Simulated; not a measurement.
Pm-3m: 4 crystals compared

All 4 crystals share space group Pm-3m (No. 221) and the same kinds of sites, 2 atoms in the primitive cell. They are database entries and needn't be the stable phases. The set is a selection: crystals with unstable modes on a coarse mesh or in a metal were left out. Cells are relaxed by PAW under the functional.

Quantity: harmonic phonons by finite displacements (no LO-TO term; negative means unstable), on a 2×2×2 q mesh. Level: PBEsol, all-electron LAPW, scalar-relativistic.

```
crystal  cell (conventional)    k mesh  smearing (eV)  highest mode (cm⁻¹)  lowest at X (cm⁻¹)  lowest at M (cm⁻¹)  lowest at R (cm⁻¹)  highest at Γ (cm⁻¹)
   BeNi          a = 2.583 Å  16×16×16           0.05                  524                 197                 179                 252                  499
   CaCd          a = 3.770 Å  10×10×10           0.05                  182                69.0                36.4                68.6                  150
    CsH          a = 3.725 Å     6×6×6           none                  693                26.2                20.7                73.2                  363
   CsBr          a = 4.240 Å     6×6×6           none                    ?                   ?                   ?                   ?                    ?
```

Q: What did the calculation give for CsBr?

A: highest mode = 91.6 cm⁻¹, lowest at X = 39.0 cm⁻¹, lowest at M = 35.3 cm⁻¹, lowest at R = 56.9 cm⁻¹, highest at Γ = 69.2 cm⁻¹.

Limits of these numbers: no spin polarisation, a magnetic state may lie lower (BeNi); responses of metals move with mesh and smearing (BeNi, CaCd); a very soft zone-boundary mode, near an instability or sensitive to the mesh (CsH).

Timing: 4 of the runs behind this (PBEsol phonon) needed 2.1 to 31 min of wall time each, on one thread of various Arm Neoverse and Intel Xeon processors. Launch command: `dft run input.yaml --threads 1 --pin off --max-ram 3072MiB --backend cpu --events-out ev --progress --plain --runs-dir out`. The hosts were shared, so the times are rough. The program was a development build.
